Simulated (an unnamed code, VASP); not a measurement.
**NiO: VASP beside the unnamed code**

Contents of INCAR:

```
PREC     = Accurate       # precision mode
ENCUT    = 520            # plane-wave cutoff, eV
EDIFF    = 1E-7           # SCF threshold, eV
ISMEAR   = -1             # smearing method
SIGMA    = 0.03           # smearing width, eV
LREAL    = F              # projectors in reciprocal space
LASPH    = T              # aspherical terms in the spheres
NELM     = 100            # most SCF steps
ALGO     = Normal         # electronic algorithm
ISIF     = 2              # what is computed and relaxed
LWAVE    = F              # write WAVECAR
LCHARG   = F              # write CHGCAR
GGA      = PE             # functional
NBANDS   = 15             # bands
```

The input KPOINTS:

```
Automatic mesh
0
Gamma
  8 8 8
```

POSCAR

```
NiO
1.0
    0.0000000000      2.0893000000      2.0893000000
    2.0893000000      0.0000000000      2.0893000000
    2.0893000000      2.0893000000      0.0000000000
O Ni
1 1
Direct
    0.5000000000      0.5000000000      0.5000000000
    0.0000000000      0.0000000000      0.0000000000
```

Input for the unnamed code:

```yaml
crystal:
  lattice:
    - [0.0, 2.0893, 2.0893]
    - [2.0893, 0.0, 2.0893]
    - [2.0893, 2.0893, 0.0]
  atoms:
    - { symbol: O, position: [0.5, 0.5, 0.5] }
    - { symbol: Ni, position: [0.0, 0.0, 0.0] }
hamiltonian:
  xc: pbe
  pseudopotentials: { kind: paw }
basis:
  ecutwfc: 420
kpoints:
  mp_grid: { grid: [8, 8, 8] }
scf:
  occupations: { method: fermi_dirac, width: 0.03 }
  lower_state_search: "off"
  algorithm: direct_min
  max_iter: 150
output:
  forces: true
  stress: true
```

Alike in both runs: task single point; functional PBE; k mesh 8 × 8 × 8; occupations fermi-dirac, width 0.03 eV; no spin polarisation.

|  | VASP | unnamed code |
| --- | --- | --- |
| version | VASP 6.6.1 | unnamed code |
| potentials or method | VASP PAW PBE potentials, release 64 (O, Ni) | PAW, plane waves, scalar-relativistic |
| plane-wave cutoff (eV) | 520 | 420 |
| valence electrons in the cell | 16 | 24 |

|  | VASP | unnamed code | unnamed code less VASP |
| --- | --- | --- | --- |
| pressure (GPa) | -2.1 | -2.2 | -0.10 |

The two sets of potentials don't hold the same shells in valence.

Caveats: the run has no spin polarisation; semilocal functionals often make such compounds metallic where correlation or magnetic order opens a gap, which also shifts bond lengths. Spin polarisation is off, so any magnetic state and its effect on volume and gap are missing.

How long it took:

- unnamed code: 0.96 s of wall time on 2 threads of an Arm Neoverse V1, started by `dft run input.yaml --threads 2 --pin off --max-ram 5120MiB --backend cpu --events-out ev --progress --plain --runs-dir out`.

Each time is that of a single run on a shared host, so it is rough. A run may also have computed things that aren't shown. The unnamed code was a development build. These times show the scale of the cost.
